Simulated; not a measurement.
# A trial form of TiAl2

These are results of DFT PBE, scalar-relativistic, plane waves, PAW, not measurements. Cutoff 420 eV, Gaussian smearing, Γ-centred meshes. Cell and atoms relax first on a coarse mesh and then on a finer one. In between, the cell is made exact in the group found at 0.06 Å. In metals the finer mesh still leaves noise of several meV/atom or more. The steps can't lower the symmetry of their start. Collinear spin is switched on along the way, since trial moments persisted in a coarse test.

The guess for TiAl2 was made by a generator: random cell by space group and Wyckoff sites (P-6m2, No. 187). The dimensions are guesses.

```
Ti Al
1.0
     3.73005    0.00000    0.00000
    -1.86502    3.23031    0.00000
     0.00000    0.00000    4.42145
Ti Al
1 2
Cartesian
  0.0000 2.1535 2.2107
  1.8650 1.0768 2.2107
  0.0000 0.0000 0.0000
```

The zero of energy is the elements' standard structures at the same level; no fitted shifts are applied.

Problem. Describe the relaxed structure.

Solution. The symmetry stays P-6m2 (No. 187). The volume per atom shrinks by 5.3 %, from 17.8 to 16.8 Å³. The shortest distance goes from 2.15 Å (Ti–Al) to 2.62 Å (Ti–Al). The ratio c/a of the conventional cell changes by a factor of 0.52. The energy falls by about 1.3 eV/atom (the start's value is from the coarse mesh). Conventional cell: a = 4.543 Å, c = 2.824 Å. Ti has 3 Al at 2.62 Å, 2 Ti at 2.82 Å and 6 Al at 2.98 Å; around Al on its first site lie 3 Ti at 2.62 Å and 8 Al at 2.82–2.98 Å; Al on its second site has 8 Al at 2.82–2.98 Å and 6 Ti at 2.98 Å.

```
CELL_PARAMETERS angstrom
4.54252 0.00000 0.00000
-2.27126 3.93394 0.00000
0.00000 0.00000 2.82350
ATOMIC_POSITIONS crystal
Ti 0.33333 0.66667 0.50000
Al 0.66667 0.33333 0.50000
Al 0.00000 0.00000 0.00000
```

Problem. Give its energy and gap.

Solution. The energy over the elements is +0.04 eV/atom, the gap on the 12×12×16 mesh of the 3-atom cell is 0 eV (a metal) and the net moment per atom is 0.33 μB. The moment by site is Ti 0.6 μB.

A positive value: parting into the elements would lower its energy.

The last run used collinear spin and Gaussian smearing of 0.10 eV. The k mesh leaves some 4 meV/atom of noise in the energy of each metallic cell. Another magnetic order may lie lower. Symmetry constrained the relaxation, so the result can be a saddle point. Another cell of TiAl2 relaxed alike but without spin, in Cmmm (a cell as deposited in COD), lies 0.46 eV/atom lower, so this cell isn't the stable form at this level. Site moments count only spheres around the atoms; the net moment includes the space between them.

Wall times, where recorded: PBE single point (2 runs, 3 atoms), 1.7 to 8.6 s each; PBE cell relaxation (4 runs, 3 to 6 atoms), 13 s to 2.4 min each. They ran on one thread of Arm Neoverse V1. Launch command: `dft run input.yaml --threads 1 --pin off --max-ram 2560MiB --backend cpu --events-out ev --progress --plain --runs-dir out`. Each time covers all that its run computed. The hosts were shared, and the program was a development build.
